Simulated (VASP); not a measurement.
Input of a VASP 6.6.1 run:

File INCAR:

```
PREC = Accurate
ENCUT = 600
EDIFF = 1E-7
ISMEAR = 1
SIGMA = 0.1
LREAL = F
LASPH = T
NELM = 80
ALGO = Fast
ISIF = 4
LWAVE = F
LCHARG = F
GGA = MK
LUSE_VDW = T
AGGAC = 0.0
PARAM1 = 0.1234
PARAM2 = 0.711357
ZAB_VDW = -1.8867
IBRION = 2
NSW = 40
EDIFFG = -0.01
```

KPOINTS

```
regular mesh
0
Gamma
  12 12 7
```

File POSCAR:

```
Te2Pd                                   
1.0
    4.0202435191      0.0000000000     -0.0000000000
   -2.0101217595      3.4816330169      0.0000000000
   -0.0000000000     -0.0000000000      5.0875889133
  Te              Pd            
     2     1
Direct
     0.3333333332999970    0.6666666667000030    0.2666465057840774
     0.6666666667000030    0.3333333332999970    0.7333534942159226
     0.0000000000000000    0.0000000000000000    0.0000000000000000
```

Potentials or basis: VASP PAW PBE potentials, release 64 (Te, Pd).

Launch:

```bash
$ cat potpaw_PBE.64/Te/POTCAR potpaw_PBE.64/Pd/POTCAR > POTCAR
$ mpirun -np 1 vasp_std > vasp.out
```

(1) Predict the band gap on the k mesh.

(2) What does it give for the energy gained by relaxing?

Answers

(1) none (metal or under the smearing width).

(2) 3.1 meV/atom.

The rev-vdW-DF2 relaxation behind this (3 atoms in its input) needed 4.2 min on one MPI rank of AMD EPYC 9R45 (Zen 5). The host was shared, so the time is rough.
